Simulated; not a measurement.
Crystal: CuPd.

```
Pd Cu
1.0
     1.35458    0.78207    4.21895
    -1.35458    0.78207    4.21895
     0.00000   -1.56413    4.21895
Pd Cu
1 1
Cartesian
  0.0000 0.0000 6.3284
  0.0000 0.0000 0.0000
```

The cell comes from a database or a generator and needn't be the stable form of this composition.

Base run:

```yaml
Program: an electronic-structure code
Functional: LDA
Potentials_or_basis: all-electron LAPW, scalar-relativistic
Cutoff: 286 eV (chosen from the basis error)
Basis_error_allowed: 0.001 eV/atom
k_mesh: 11 × 11 × 11
Occupations: fermi-dirac, width 0.05 eV
Spin: no spin polarisation
```

Its results: pressure -9.9 GPa.

Q: The run is repeated on the same cell with these changes: functional from LDA to PBE. What comes out?

A: Pressure 4.9 GPa.

PBE binds less tightly than LDA, so the same cell stands under more pressure.

Wall-clock times with 2 atoms in the input: PBE band structure, 66 s; LDA band structure, 67 s. They ran on one thread of Intel Xeon at 2.7 GHz. This isn't a like-for-like benchmark. The hosts were shared, so the times are rough. The program was a development build.
